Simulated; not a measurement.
The system is RuPbO3.

```
Pb Ru O
1.0
     4.00014    0.00000    0.00000
     0.00000    4.00014    0.00000
     0.00000    0.00000    4.00014
Pb Ru O
1 1 3
Direct
  0.50000 0.50000 0.50000
  0.00000 0.00000 0.00000
  0.50000 0.00000 0.00000
  0.00000 0.50000 0.00000
  0.00000 0.00000 0.50000
```

The cell comes from a database or a generator and needn't be the stable form of this composition.

```yaml
Program: an electronic-structure code
Task: relaxation of cell and atoms
Functional: PBE
Dispersion: D4
Potentials_or_basis: built-in PAW
Cutoff: "420 eV (not typed: the program's choice for these potentials)"
k_mesh: 5 × 5 × 5
Occupations: fermi-dirac, width 0.05 eV
Spin: no spin polarisation
```

At the start: volume 12.80 Å³/atom.

Question: Where does the relaxation end?

Answer: It ends after 7 steps and the volume is 12.39 Å³/atom (-3.2 %); space group Pm-3m (No. 221, to 0.05 Å).

Step by step:
| step | energy change (eV) | largest force (eV/Å) | volume (Å³) |
| --- | --- | --- | --- |
| 1 | 0.0000 | 0.0000 | 64.01 |
| 2 | -0.0332 | 0.0000 | 62.65 |
| 3 | -0.0395 | 0.0000 | 62.01 |
| 4 | -0.0396 | 0.0000 | 61.99 |
| 5 | -0.0330 | 0.0000 | 61.99 |
| 6 | -0.0332 | 0.0000 | 61.93 |
| 7 | -0.0330 | 0.0000 | 61.93 |

Final structure:
```xyz
5
Lattice="3.9565 0.0000 0.0000 0.0000 3.9565 0.0000 0.0000 0.0000 3.9565" Properties=species:S:1:pos:R:3 pbc="T T T"
Pb    1.9782    1.9782    1.9782
Ru    0.0000    0.0000    0.0000
O     1.9782    0.0000    0.0000
O     0.0000    1.9782    0.0000
O     0.0000    0.0000    1.9782
```

Caveat: the plane-wave basis is chosen anew once the cell has moved, so the energies of steps on either side of that aren't comparable; the pressure holds a Pulay correction of +0.6 GPa for the finite cutoff; pairwise dispersion overbinds metals, which lowers pressure and volume.

The PBE+D4 cell relaxation behind this (5 atoms in its input) took 15 s of wall time on 2 threads of Arm Neoverse N1, with a peak memory of 0.34 GiB. The command was `dft run input.yaml --threads 2 --pin off --max-ram 5632MiB --backend cpu --events-out ev --progress --plain --runs-dir out`. The host was shared, and the program was a development build.
